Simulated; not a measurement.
# Ba3B2O6: Electric field gradients

The cell is a Materials Project structure (computed, not necessarily an observed phase), atoms as given.

Space group R-3c:H (No. 167); a = 9.5748, c = 13.5267 Å, γ = 120.00°.

```
site  Wyckoff  site symmetry       x       y       z
  Ba      18e             .2  0.6816  0.6667  0.4167
   B      12c             3.  0.0000  0.0000  0.8860
   O      36f              1  0.4763  0.6614  0.5531
```

One atom of each set is listed; the run and its k-mesh use a cell of 22 atoms with edges of 7.13, 7.13, 7.13 Å.

All values are calculated (DFT, r2SCAN, plane waves and PAW, scalar-relativistic, 500 eV cutoff, Γ-centred 3×3×3 k-points, Fermi–Dirac smearing 0.02 eV), not measured.

V_zz is the principal component of the electric field gradient with the largest magnitude, η = (V_xx − V_yy)/V_zz and C_Q = eQV_zz/h. ν_Q = 3|C_Q|/[2I(2I − 1)].

Ba-135: I = 3/2, Q = 153.0 mb; B-10: I = 3, Q = 84.59 mb; 17O: I = 5/2, Q = -25.58 mb. Q values from Pyykkö, Mol. Phys. 116, 1328 (2018).

```
site  atoms                              first shell  C_Q (MHz)     η  ν_Q (MHz)
  Ba      6   8 O at 2.68–3.18 Å; also 2 B at 3.15 Å       56.3  0.04       28.1
   B      4                            3 O at 1.39 Å       5.40  0.00      0.540
   O     12  1 B at 1.39 Å; also 4 Ba at 2.68–3.18 Å       3.38  0.83      0.507
```

An axis of threefold or higher order runs through B, so V_zz lies along it and η is zero.

Without spin–orbit coupling (the program notes it for Ba) the gradients can shift by some per cent, and by up to a factor of two, as the program warns.

The run took 55 s of wall time (55 s of CPU time) and 1.3 GiB at its peak, on 1 thread of Arm Neoverse V1 (aarch64; 8 cores open to the job, memory cap 2.5 GiB, no GPU), a shared host with a load of 0.3 a core.
